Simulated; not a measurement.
**How far is PAW off for Ti₂Pd?**

```
Ti Pd
1.0
    -1.56533    1.56533    5.09315
     1.56533   -1.56533    5.09315
     1.56533    1.56533   -5.09315
Ti Pd
2 1
Direct
  0.34000 0.34000 0.00000
  0.66000 0.66000 0.00000
  0.00000 0.00000 0.00000
```

Atoms are numbered in the order listed.

The geometry is COD entry 1522585, unchecked; take it as a test cell. The listed cell was then made from it by scaling, straining or moving an atom.

Spin polarisation is left out, and whether a magnetic state lies lower isn't shown here.

Levels of theory: DFT, PBEsol, PAW with the program's default frozen-core files, scalar-relativistic; DFT, PBEsol, all-electron LAPW, scalar-relativistic.

For PAW: a Γ-centred 16×16×16 k mesh, Fermi–Dirac smearing of 0.05 eV, cutoff 420 eV, no spin polarisation; the PAW files were made with PBE, and the program remakes their frozen cores for this functional. LAPW targets a basis error of 0.5 meV/atom. The runs share mesh, smearing and spin set-up. Plane-wave (PAW) pressures include the program's estimate of the Pulay term.

Stress and pressure are positive in compression.

The change that made this cell: volume scaled by 1.04.

PAW results:

```csv
quantity,PAW
pressure (GPa),-8.54
stress xx (GPa),-8.23
stress zz (GPa),-9.16
"force on Ti1, z (eV/Å)",-0.503
```

(1) What does all-electron LAPW give for the same quantities?

Answers

(1) 
| quantity | LAPW |
| --- | --- |
| pressure (GPa) | -8.56 |
| stress xx (GPa) | -8.25 |
| stress zz (GPa) | -9.18 |
| force on Ti1, z (eV/Å) | -0.502 |

Of two timed runs behind this (inputs of 3 atoms), the shorter took 18 s of wall time and the longer 3.1 min, on one thread of Arm Neoverse V2. Launch command: `dft run input.yaml --threads 1 --pin off --max-ram 4096MiB --backend cpu --events-out ev --progress --plain --runs-dir out`. The hosts were shared, so the times are rough. The program was a development build.
